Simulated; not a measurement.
Take a crystal in which As has been replaced by N on all its sites, with the cell rescaled by a rough guess (in some cases also distorted within its space group) and nothing relaxed:

```xyz
15
Lattice="1.8351 1.0595 15.3224 -1.8351 1.0595 15.3224 0.0000 -2.1190 15.3224" Properties=species:S:1:pos:R:3 pbc="T T T"
P     0.0000    0.0000    0.0000
N     0.0000    0.0000   18.5151
N     0.0000    0.0000   36.7778
N     0.0000    0.0000    9.1895
N     0.0000    0.0000   27.4522
Rh    0.0000    0.0000   43.6342
Rh    0.0000    0.0000    6.6883
Rh    0.0000    0.0000   25.2062
Rh    0.0000    0.0000   15.8647
Rh    0.0000    0.0000   34.4685
Rh    0.0000    0.0000   30.1025
Rh    0.0000    0.0000   39.2790
Rh    0.0000    0.0000   11.4988
Rh    0.0000    0.0000    2.3330
Rh    0.0000    0.0000   20.7610
```

Level of theory: DFT r2SCAN, scalar-relativistic, plane waves, PAW.

Plane waves to 500 eV, a k mesh through Γ of 12×12×12 on the computed 15-atom cell and Gaussian smearing (0.10 eV); no spin polarisation.

Problem. What pressure does the cell carry?

Solution. The pressure is 20.8 GPa (positive in compression), so the cell would expand.

Problem. Is it a metal on this mesh?

Solution. Yes, a band crosses the Fermi level.

Problem. What is its energy against the elements in their standard states?

Solution. +0.770 eV/atom at this unrelaxed geometry, with the elements in the same functional.

Spin polarisation was left out, and a magnetic state may lie lower.

Cost: 1 run of about 9.9 core-minutes, on Arm Neoverse V1 (shared hosts).